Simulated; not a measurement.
Runs of the program on HfO2. Symmetry: Fm-3m, No. 225, cubic system. The conventional cell has a = 5.115 Å, b = 5.115 Å, c = 5.115 Å, α = 90.00°, β = 90.00°, γ = 90.00°. Around Hf (site symmetry m-3m) lie 8 O at 2.21 Å. Around O (site symmetry -43m) lie 4 Hf at 2.21 Å. Measurements of this composition are mostly on another form, of space group No. 14.

| task | level | cell | cutoff (eV) | basis error allowed | gap on the mesh (eV) | pressure (GPa) | V0 of scaled cells (Å³/atom) | B0 (GPa) |
| --- | --- | --- | --- | --- | --- | --- | --- | --- |
| equation of state | PBEsol | as given | - | 0.001 eV/atom | - | - | 10.69 | (b) |
| single point | PBEsol | as given | 371 | 0.001 eV/atom | 3.69 | -10.2 | - | - |
| equation of state | r2SCAN | as given | - | 0.002 eV/atom | - | - | (a) | 271 |
| single point | PBEsol | atoms moved at random, drawn with an rms of 0.05 Å | 389 | 0.001 eV/atom | 3.69 | -9.8 | - | - |

Alike in all rows: potentials or basis all-electron LAPW, scalar-relativistic; no spin polarisation; k mesh 9 × 9 × 9; smearing fermi-dirac 0.05 eV.

Problem. Fill in the values left out.

Solution. (a) 10.78; (b) 265.

Caveats: spin-orbit coupling is left out, which moves the levels of the heavy elements (some runs); an odd mesh through Γ misses points on the zone boundary, where band edges often lie (some runs).

A k mesh can miss the band edges, and the runs leave out spin-orbit coupling on Hf.

The runs don't all hold the same shells in valence.

Wall time of the runs with 3 atoms in the input: PBEsol equation of state, 34 s on 2 threads of Intel Xeon 6975P-C (Granite Rapids); PBEsol single point (2 runs), 5.2 to 75 s each on 2 threads of Intel Xeon 6975P-C (Granite Rapids); r2SCAN equation of state, 67 s on 2 threads of Arm Neoverse V2. This isn't a like-for-like benchmark. The hosts were shared with other jobs. The program was a development build.
